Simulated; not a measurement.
Point defect: Mn on a W site in WS$_{2}$

The calculation used DFT PBE, scalar-relativistic, plane waves, PAW. Run with 420 eV cutoff, 2×2×2 k-mesh, shifted by half a step, Gaussian smearing of 0.01 eV, collinear spin.

Host crystal, relaxed:

```cif
data_structure
_symmetry_space_group_name_H-M 'P 1'
_symmetry_Int_Tables_number 1
_cell_length_a 7.6977
_cell_length_b 7.6977
_cell_length_c 7.6977
_cell_angle_alpha 23.900
_cell_angle_beta 23.900
_cell_angle_gamma 23.900
_cell_volume 65.78
loop_
_atom_site_label
_atom_site_type_symbol
_atom_site_fract_x
_atom_site_fract_y
_atom_site_fract_z
_atom_site_occupancy
W1 W 0.00068 0.00068 0.00068 1
S1 S 0.40407 0.40407 0.40407 1
S2 S 0.26395 0.26395 0.26395 1
```

Supercell of 39 atoms, rows in host cell vectors: -2 1 2; 2 -2 1; 1 2 -2. Atoms relax at the host's cell from a start displaced at random by 0.05 Å near the defect, so other minima may exist. The cell is small, so energies carry finite-size errors of tenths of an eV. The host's Kohn–Sham gap is 1.64 eV. Atoms are taken from and returned to the elements' standard states. Charged cells are corrected for image charges with the computed static dielectric tensor (mean 8.8) and aligned with the host's potential at far atoms (alignment terms reach 0.25 eV). No band-filling term is added, and the Fermi level counts from the host's valence band top.

Spin-orbit coupling is left out, which matters for the bands and energies of heavy elements. Starting moments were lost in some runs.

Defect: Mn on a W site set at (0.001, 0.001, 0.001) of the host cell. Before relaxation its nearest neighbours are 6 S at 2.42 Å.

| charge | E_f at the valence band top (eV) | over the neutral state (eV) | moment (μB) | largest move (Å) | atoms near the site |
| --- | --- | --- | --- | --- | --- |
| +1 | 1.22 | -0.62 | 0.00 | 0.10 | 6 S at 2.32 Å |
| 0 | 1.84 | 0.00 | 1.00 | 0.14 | 2 S at 2.29 Å, 4 S at 2.33 Å |
| -1 | 3.04 | 1.20 | 2.00 | 0.18 | 4 S at 2.31 Å, 2 S at 2.34 Å |

Among the charges computed the stable one is +1 at the valence band top, changing to 0 at 0.62 eV, changing to -1 at 1.20 eV.

Cost: 7 of the runs behind this took 3.5 s to 4.2 min of wall time each (median 96 s), on 1 to 10 threads of Intel Xeon 6975P-C (Granite Rapids) or Intel Xeon Platinum 8259CL (Skylake/Cascade Lake), where recorded. Of these: PBE single point, 8.5 s on 4 threads; PBE relaxation (3 runs), 3.7 to 4.2 min each on 4 threads. Launch command of the longest: `dft run input.yaml --threads 4 --pin off --max-ram 10240MiB --backend cpu --events-out ev --progress --plain --runs-dir out`. Each time covers all that its run computed. Some machines were shared with other jobs. The program was a development build.
